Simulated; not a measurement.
The calculation used an electronic-structure code, DFT PBE, scalar-relativistic, plane waves, PAW.

Plane waves to 420 eV, a k mesh through Γ of 8×8×10 on the computed 4-atom cell and Gaussian smearing (0.10 eV); no spin polarisation.

Structure with the computed forces (eV/Å) in the last three columns:

```xyz
4
Lattice="2.5140 -5.9645 0.0000 2.5140 5.9645 0.0000 0.0000 0.0000 4.1310" Properties=species:S:1:pos:R:3:forces:R:3 pbc="T T T" pressure_GPa=0.59
Ba    2.5140   -4.2944    1.0328    0.1150    0.0140    0.0000
Ba    2.5140    4.2944    3.0983    0.2670   -0.0120    0.0000
Si    2.6640   -0.7396    1.0328   -0.4310    0.4800    0.0000
Si    2.5140    0.7396    3.0983    0.0490   -0.4820    0.0000
```

Stress tensor (GPa, compression positive):

```
0.90 0.12 0.00
0.12 0.40 0.00
0.00 0.00 0.49
```

Cost: 1 run of about 0.47 core-minutes, on Intel Xeon 6975P-C (Granite Rapids) (shared hosts).